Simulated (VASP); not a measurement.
# Oxides: A machine-learned force field tested on fresh DFT frames

PBE, machine-learned force field (refit, tested on fresh DFT frames), VASP 6.6.1. Atoms in the training cell: 24; k mesh: 2 × 2 × 2. Cutoff, mesh and other numerical settings are chosen for each system.

| System | Space group | Temperature the field is meant for (K) | Force error on fresh DFT frames (meV/Å) | Energy error on fresh frames (meV/atom) | Stress error on fresh frames (kbar) | Force error on the frames not used to choose settings (meV/Å) |
|---|---|---|---|---|---|---|
| TiO₂ | P4_2/mnm | 300 | 29.3 | 0.65 | 0.95 | 30.5 |
| SnO₂ | P4_2/mnm | 500 | 56.5 | 2.42 | 2.51 | 59.7 |
| SnO₂ | Pnnm | 300 | 18.9 | 0.67 | 0.85 | 20.6 |
| HfO₂ | Fm-3m | 300 | 29.5 | 0.21 | 1.70 | 29.8 |
| PbO₂ | P4_2/mnm | 900 | 33.2 | 1.55 | 1.36 | 33.4 |
| SiO₂ | P4_12_12 | 900 | 32.4 | 0.52 | 0.73 | 33.6 |
| HfSiO₄ | I4_1/amd | 300 | 33.2 | 0.29 | 2.02 | 33.5 |

Limits: noted for SnO₂, HfO₂, SiO₂, HfSiO₄: the test rests on 8 frames at one temperature; noted for TiO₂, PbO₂: the test rests on 14 frames at one temperature.

## Input for TiO₂ (P4_2/mnm)

INCAR.step1:
```
LCHARG = False
LWAVE = False
ML_LMLFF = True
ML_MODE = refit
```

INCAR.step2:
```
IBRION = 0
ISIF = 2
ISYM = 0
LANGEVIN_GAMMA = 10 10
LCHARG = False
LWAVE = False
MDALGO = 3
ML_IERR = 50
ML_LMLFF = True
ML_MODE = run
ML_OUTBLOCK = 10
NSW = 4000
POTIM = 1.5
RANDOM_SEED = 4711 0 0
TEBEG = 300
TEEND = 300
```

INCAR.step3:
```
ALGO = Normal
EDIFF = 1E-6
ENCUT = 520
GGA = PE
IBRION = 11
ISIF = 2
ISMEAR = 0
ISYM = 0
KPAR = 4
LASPH = True
LCHARG = False
LREAL = Auto
LWAVE = False
NCORE = 2
NELM = 80
NELMIN = 4
NSW = 14
PREC = Normal
SIGMA = 0.05
```

INCAR.step4:
```
IBRION = 11
ISIF = 2
ISYM = 0
LCHARG = False
LWAVE = False
ML_IERR = 1
ML_LMLFF = True
ML_MODE = run
ML_OUTPUT_MODE = 1
NSW = 14
```

KPOINTS.step1:
```
k-points
0
Gamma
  1 1 1
```

KPOINTS.step3:
```
k-points
0
Monkhorst-Pack
  2 2 2
```

POSCAR.step1:
```
TiO2
1.0
    4.5998373239      4.5998373239      0.0000000000
   -4.5998373239      4.5998373239      0.0000000000
    0.0000000000      0.0000000000      5.9184271200
Ti O
8 16
Direct
    0.0000000000      0.0000000000      0.2500000000
    0.0000000000      0.0000000000      0.7500000000
    0.5000000000      0.5000000000      0.2500000000
    0.5000000000      0.5000000000      0.7500000000
    0.5000000000      0.0000000000      0.0000000000
    0.5000000000      0.0000000000      0.5000000000
    0.0000000000      0.5000000000      0.0000000000
    0.0000000000      0.5000000000      0.5000000000
    0.3043213200      0.0000000000      0.2500000000
    0.3043213200      0.0000000000      0.7500000000
    0.8043213200      0.5000000000      0.2500000000
    0.8043213200      0.5000000000      0.7500000000
    0.5000000000      0.3043213200      0.0000000000
    0.5000000000      0.3043213200      0.5000000000
    0.0000000000      0.8043213200      0.0000000000
    0.0000000000      0.8043213200      0.5000000000
    0.5000000000      0.6956786800      0.0000000000
    0.5000000000      0.6956786800      0.5000000000
    0.0000000000      0.1956786800      0.0000000000
    0.0000000000      0.1956786800      0.5000000000
    0.6956786800      0.0000000000      0.2500000000
    0.6956786800      0.0000000000      0.7500000000
    0.1956786800      0.5000000000      0.2500000000
    0.1956786800      0.5000000000      0.7500000000
```

POSCAR.step2:
```
TiO2
1.0
    4.664297666365      4.664297666365      0.000000000000
   -4.664297666365      4.664297666365      0.000000000000
    0.000000000000      0.000000000000      6.001365670245
Ti O
8 16
Direct
    0.000000000000      0.000000000000      0.250000000000
    0.000000000000      0.000000000000      0.750000000000
    0.500000000000      0.500000000000      0.250000000000
    0.500000000000      0.500000000000      0.750000000000
    0.500000000000      0.000000000000      0.000000000000
    0.500000000000      0.000000000000      0.500000000000
    0.000000000000      0.500000000000      0.000000000000
    0.000000000000      0.500000000000      0.500000000000
    0.304321320000      0.000000000000      0.250000000000
    0.304321320000      0.000000000000      0.750000000000
    0.804321320000      0.500000000000      0.250000000000
    0.804321320000      0.500000000000      0.750000000000
    0.500000000000      0.304321320000      0.000000000000
    0.500000000000      0.304321320000      0.500000000000
    0.000000000000      0.804321320000      0.000000000000
    0.000000000000      0.804321320000      0.500000000000
    0.500000000000      0.695678680000      0.000000000000
    0.500000000000      0.695678680000      0.500000000000
    0.000000000000      0.195678680000      0.000000000000
    0.000000000000      0.195678680000      0.500000000000
    0.695678680000      0.000000000000      0.250000000000
    0.695678680000      0.000000000000      0.750000000000
    0.195678680000      0.500000000000      0.250000000000
    0.195678680000      0.500000000000      0.750000000000
```

POSCAR.step3:
```
TiO2
1.0
    4.664298000000      4.664298000000      0.000000000000
   -4.664298000000      4.664298000000      0.000000000000
    0.000000000000      0.000000000000      6.001366000000
Ti O
8 16
Direct
   -0.010281510000     -0.066995890000      0.273117820000
   -0.012788250000     -0.074496000000      0.769385270000
    0.516662510000      0.443606400000      0.260288760000
    0.512650190000      0.416416320000      0.765554490000
    0.468191960000     -0.063447940000      0.013432860000
    0.498688270000     -0.060306750000      0.516039260000
    0.027883060000      0.422103250000      0.004942070000
    0.004120860000      0.429221210000      0.517114300000
    0.297679530000     -0.069225380000      0.258250150000
    0.295206810000     -0.062297090000      0.772795080000
    0.811964960000      0.435148180000      0.276873250000
    0.816634410000      0.420848810000      0.763851730000
    0.507595760000      0.234178290000      0.020986110000
    0.493669470000      0.228220430000      0.531974160000
    0.019477320000      0.739989160000      0.006647790000
    0.012654020000      0.734840990000      0.522946840000
    0.487421800000      0.619886280000      0.018990470000
    0.502924610000      0.617466870000      0.513078310000
    0.000669660000      0.121943520000      0.032421360000
    0.012336700000      0.113488320000      0.516932730000
    0.688006480000     -0.091634870000      0.264637920000
    0.694971580000     -0.063378100000      0.765752030000
    0.195882610000      0.411290580000      0.260152670000
    0.204726390000      0.425624370000      0.748982240000
```

POSCAR.test:
```
  0.008242030000   -0.090257640000    0.239273650000
  0.033588170000   -0.096808850000    0.752304010000
  0.511236460000    0.415626110000    0.225975080000
  0.528517580000    0.396398650000    0.728873440000
  0.503210800000   -0.087104640000   -0.004822400000
  0.535926890000   -0.098570720000    0.499021880000
  0.023776140000    0.409278810000   -0.029954260000
  0.021793960000    0.393796520000    0.485590820000
  0.325649610000   -0.107136710000    0.240703960000
  0.328405450000   -0.111183860000    0.739463220000
  0.825499480000    0.394518430000    0.207892020000
  0.820939740000    0.404169400000    0.727359330000
  0.503206420000    0.221178430000   -0.017087220000
  0.523757490000    0.207635830000    0.480374860000
  0.012082980000    0.712408450000   -0.009818840000
  0.012064730000    0.705359020000    0.487461440000
  0.519473180000    0.605792230000   -0.028101570000
  0.563794040000    0.603012510000    0.480890620000
  0.057684970000    0.103049540000   -0.015035230000
  0.008106490000    0.103980700000    0.481266100000
  0.707975780000   -0.076988080000    0.235769510000
  0.718715240000   -0.094285100000    0.756166790000
  0.209452620000    0.412327030000    0.223980240000
  0.226278980000    0.407524600000    0.736661170000

  0.012207420000   -0.081757500000    0.233345100000
 -0.002213150000   -0.089086010000    0.728088770000
  0.515138290000    0.412509410000    0.233972770000
  0.502761310000    0.427212040000    0.742186420000
  0.492505730000   -0.095998130000   -0.037780860000
  0.515956820000   -0.075266840000    0.468355730000
 -0.021930130000    0.408403750000   -0.011815680000
  0.024664170000    0.412481470000    0.485641030000
  0.310631160000   -0.080239640000    0.218945150000
  0.309177770000   -0.093694390000    0.724975630000
  0.807842280000    0.405292030000    0.244146860000
  0.816132870000    0.422547670000    0.730282850000
  0.497901550000    0.225661390000   -0.032837910000
  0.489677970000    0.219897920000    0.464859140000
 -0.012666290000    0.720055720000   -0.017863620000
  0.010087940000    0.709106710000    0.481469910000
  0.506336510000    0.610423910000   -0.015306410000
  0.513051310000    0.596272860000    0.471561370000
 -0.014909100000    0.099313890000   -0.020346390000
 -0.005259220000    0.110266940000    0.477805070000
  0.686459430000   -0.082209650000    0.233334670000
  0.695318390000   -0.073526660000    0.714151200000
  0.204414610000    0.428198190000    0.210914280000
  0.201766360000    0.421125330000    0.743500290000

  0.035678410000   -0.040986850000    0.208151300000
  0.018230490000   -0.017287900000    0.708432340000
  0.523361000000    0.445446900000    0.218871790000
  0.528842580000    0.461626950000    0.720426480000
  0.546921080000   -0.042684590000   -0.015053760000
  0.509444630000   -0.048995780000    0.476057690000
  0.028177230000    0.470799270000   -0.052425550000
  0.025076350000    0.471707710000    0.440812170000
  0.331301240000   -0.032024200000    0.217653420000
  0.320769010000   -0.030929740000    0.734589020000
  0.814531720000    0.469405810000    0.230261600000
  0.825464210000    0.456098020000    0.742613740000
  0.535659270000    0.258896520000   -0.020814130000
  0.541383940000    0.257102610000    0.479364270000
  0.005977400000    0.775809430000   -0.021947360000
  0.019804380000    0.768689600000    0.475789260000
  0.517987790000    0.649240170000   -0.021373530000
  0.526797500000    0.655076710000    0.472916580000
  0.036317280000    0.154580280000   -0.036322900000
 -0.003674130000    0.161531280000    0.464764130000
  0.718418500000   -0.017143460000    0.221939020000
  0.716319700000   -0.060583780000    0.710714340000
  0.216685230000    0.474031600000    0.225164240000
  0.215772130000    0.474367030000    0.711907490000

  0.018451120000   -0.032162150000    0.210907700000
  0.034328980000   -0.061487300000    0.715362970000
  0.539643230000    0.461992590000    0.233151180000
  0.525852410000    0.459790530000    0.733101260000
  0.524951660000   -0.040234540000   -0.035451640000
  0.524629340000   -0.046469950000    0.466688640000
  0.012102900000    0.447315080000   -0.043297360000
  0.050192290000    0.455653060000    0.449906950000
  0.330621450000   -0.047312550000    0.218506940000
  0.337966510000   -0.053700280000    0.716953470000
  0.831510970000    0.446928090000    0.210539710000
  0.832863990000    0.455612410000    0.695740760000
  0.527805540000    0.251916580000   -0.057370090000
  0.524091480000    0.268821190000    0.453689760000
  0.021588690000    0.759078970000   -0.051993840000
  0.047735560000    0.768322810000    0.469116920000
  0.544882080000    0.644839770000   -0.042714240000
  0.523697060000    0.657214320000    0.460287440000
  0.016913990000    0.153195690000   -0.044498230000
  0.039168680000    0.156663740000    0.451329740000
  0.723798490000   -0.040800780000    0.212409170000
  0.719919250000   -0.051746730000    0.699027980000
  0.224051190000    0.473125980000    0.199246020000
  0.218742950000    0.463937990000    0.709492570000

  0.004425690000   -0.097401790000    0.206105730000
  0.003536060000   -0.111142740000    0.703876340000
  0.506459870000    0.420859370000    0.181973720000
  0.520510670000    0.418547310000    0.689554460000
  0.486769020000   -0.080694020000   -0.069953270000
  0.529343590000   -0.078595130000    0.426278090000
  0.024355590000    0.409334620000   -0.070806130000
  0.002956740000    0.393203010000    0.431619200000
  0.314338070000   -0.076888110000    0.194285040000
  0.307894120000   -0.089121500000    0.703674230000
  0.831048870000    0.418321670000    0.180604380000
  0.813164300000    0.405743500000    0.695704100000
  0.518588760000    0.226255890000   -0.056217660000
  0.523432830000    0.216963620000    0.439621830000
  0.007281830000    0.706664800000   -0.052143130000
  0.007776350000    0.697133330000    0.442436420000
  0.531225260000    0.627857470000   -0.036399980000
 [... further structures ...]
```

1 further input file isn't shown.

Commands (each step's output is kept before the next begins):
```
cat potpaw_PBE.64/Ti/POTCAR potpaw_PBE.64/O/POTCAR > POTCAR
cp ../ML_AB.train ML_AB
cp INCAR.step1 INCAR
cp KPOINTS.step1 KPOINTS
cp POSCAR.step1 POSCAR
mpirun -np 8 vasp_gam > vasp.out
cp ML_FFN ../ML_FF.fit
cp ML_FFN ML_FF
cp INCAR.step2 INCAR
cp POSCAR.step2 POSCAR
mpirun -np 8 vasp_gam > vasp.out
# POSCAR.test: 13 further structures after the one in POSCAR, taken evenly from XDATCAR of a force-field run
cp INCAR.step3 INCAR
cp KPOINTS.step3 KPOINTS
cp POSCAR.step3 POSCAR
mpirun -np 8 vasp_std < POSCAR.test > vasp.out
# POSCAR.test: 13 further structures after the one in POSCAR, taken evenly from XDATCAR of a force-field run
cp INCAR.step4 INCAR
cp KPOINTS.step1 KPOINTS
mpirun -np 8 vasp_gam < POSCAR.test > vasp.out
```

Cost: 7 timed runs behind this (inputs of 24 atoms) took 99 s to 4.3 min of wall time each (median 2.6 min), on 4 to 8 MPI ranks of various Intel Xeon processors. The hosts were shared with other jobs, which can slow a run.
